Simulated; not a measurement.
Crystal: Li2O.

```
O Li
1.0
     0.00000    2.32685    2.32685
     2.32685    0.00000    2.32685
     2.32685    2.32685    0.00000
O Li
1 2
Direct
  0.00000 0.00000 0.00000
  0.25000 0.25000 0.25000
  0.75000 0.75000 0.75000
```

The cell comes from a database or a generator and needn't be the stable form of this composition.

* Program: an electronic-structure code
* Task: relaxation of cell and atoms
* Functional: PBEsol
* Dispersion: D4
* Potentials or basis: built-in PAW
* Cutoff: 420 eV (not typed: the program's choice for these potentials)
* k mesh: 10 × 10 × 10
* Occupations: fermi-dirac, width 0.05 eV
* Spin: no spin polarisation

At the start: volume 8.40 Å³/atom.

Task: Where does the relaxation end?

Result: It ends after 7 steps and the volume is 7.91 Å³/atom (-5.8 %); space group Fm-3m (No. 225, to 0.05 Å).

The path:
| step | energy change (eV) | largest force (eV/Å) | volume (Å³) |
| --- | --- | --- | --- |
| 1 | 0.0000 | 0.0000 | 25.20 |
| 2 | -0.0128 | 0.0000 | 24.72 |
| 3 | -0.0250 | 0.0000 | 23.75 |
| 4 | -0.0248 | 0.0000 | 23.81 |
| 5 | -0.0214 | 0.0000 | 23.81 |
| 6 | -0.0217 | 0.0000 | 23.74 |
| 7 | -0.0215 | 0.0000 | 23.74 |

Final structure:
```yaml
crystal:
  lattice:
    - [0.00000, 2.28114, 2.28114]
    - [2.28114, 0.00000, 2.28114]
    - [2.28114, 2.28114, 0.00000]
  atoms:
    - { symbol: O, position: [0.00000, 0.00000, 0.00000] }
    - { symbol: Li, position: [0.25000, 0.25000, 0.25000] }
    - { symbol: Li, position: [0.75000, 0.75000, 0.75000] }
```

Caveat: the plane-wave basis is chosen anew once the cell has moved, so the energies of steps on either side of that aren't comparable; the pressure holds a Pulay correction of +0.6 GPa for the finite cutoff; the PAW data sets come from PBE, with cores solved anew for the run's functional, which leaves a small shift of forces and pressure.

The PBEsol+D4 cell relaxation behind this (3 atoms in its input) took 3.2 s on 2 threads of Intel Xeon 6975P-C (Granite Rapids), with a peak memory of 0.42 GiB. The command was `dft run input.yaml --threads 2 --pin off --max-ram 5632MiB --backend cpu --events-out ev --progress --plain --runs-dir out`. The host was shared with other jobs. The program was a development build.
